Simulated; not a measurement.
MgF2:

```xyz
3
Lattice="3.2449 0.0000 0.0000 0.0000 1.4154 3.4956 0.0000 -1.4154 3.4956" Properties=species:S:1:pos:R:3 pbc="T T T"
Mg    1.6224    0.0000    6.9012
F     1.6224    0.0000    4.8947
F     0.0000    0.0000    3.0605
```

The cell comes from a database or a generator and needn't be the stable form of this composition.

Program: an electronic-structure code. Alike in all runs: task single point; level HSE06 form with a typed share of exact exchange; potentials or basis built-in PAW; no spin polarisation; cell as given; k mesh 4 × 5 × 5; cutoff (eV) 420; smearing fermi-dirac 0.05 eV; the mesh is coarse, so values aren't converged.

Q: Order these runs on this cell by their band gap on the k mesh, lowest first.
A. screening (1/Å) 0.15
B. screening (1/Å) 0.2
C. screening (1/Å) 0.1
D. screening (1/Å) 0.3

A: D (7.67 eV), B (7.98 eV), A (8.15 eV), C (8.33 eV).

Caveats: all runs use coarse meshes; odd divisions of the mesh miss points on the zone boundary, where band edges often lie, so the gap on the mesh can be too wide.

A k mesh can miss the band edges.

Time and hardware: 4 timed runs behind this (inputs of 3 atoms) needed 13 s of wall time each, on 2 threads of Arm Neoverse V2. Launch command: `dft run input.yaml --threads 2 --pin off --max-ram 5632MiB --backend cpu --events-out ev --progress --plain --runs-dir out`. The hosts were shared, so the times are rough. The program was a development build.
